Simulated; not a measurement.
The system is MoN2.

```xyz
6
Lattice="5.3647 -1.8690 0.0000 5.3647 1.8690 0.0000 -1.5858 0.0000 3.8732" Properties=species:S:1:pos:R:3 pbc="T T T"
Mo    6.1302    0.0000    1.1923
Mo    3.0134    0.0000    2.6809
N     4.9368    0.0000    3.2725
N     4.2068    0.0000    0.6007
N     8.0594    0.0000    2.1556
N     1.0842    0.0000    1.7177
```

The cell comes from a database or a generator and needn't be the stable form of this composition.

Base run:

```yaml
Program: an electronic-structure code
Functional: PBEsol
Potentials_or_basis: built-in PAW
Cutoff: "420 eV (not typed: the program's choice for these potentials)"
k_mesh: 8 × 8 × 7
Occupations: fermi-dirac, width 0.05 eV
Spin: no spin polarisation
Hubbard_terms: Mo d U = 6 eV
```

Its results: band gap on the k mesh none (metal or under the smearing width); pressure -8.6 GPa; largest force 0.613 eV/Å.

Task: The run is repeated on the same cell with these changes: hubbard terms from Mo d U = 6 eV to none; hubbard projectors from ortho-atomic (the default) to none. What comes out?

Result: Band gap on the k mesh none (metal or under the smearing width); pressure -9.6 GPa; largest force 0.551 eV/Å.

Caveats: the PAW data sets come from PBE, with cores solved anew for the run's functional, which leaves a small shift of forces and pressure; U without spin polarisation on a metal has little footing (some runs).

Timing: of two timed runs behind this (inputs of 6 atoms), the shorter took 38 s of wall time and the longer 44 s, on 2 threads of Arm Neoverse V1. Launch command: `dft run input.yaml --threads 2 --pin off --max-ram 5632MiB --backend cpu --events-out ev --progress --plain --runs-dir out`. The hosts were shared, so the times are rough. The program was a development build.
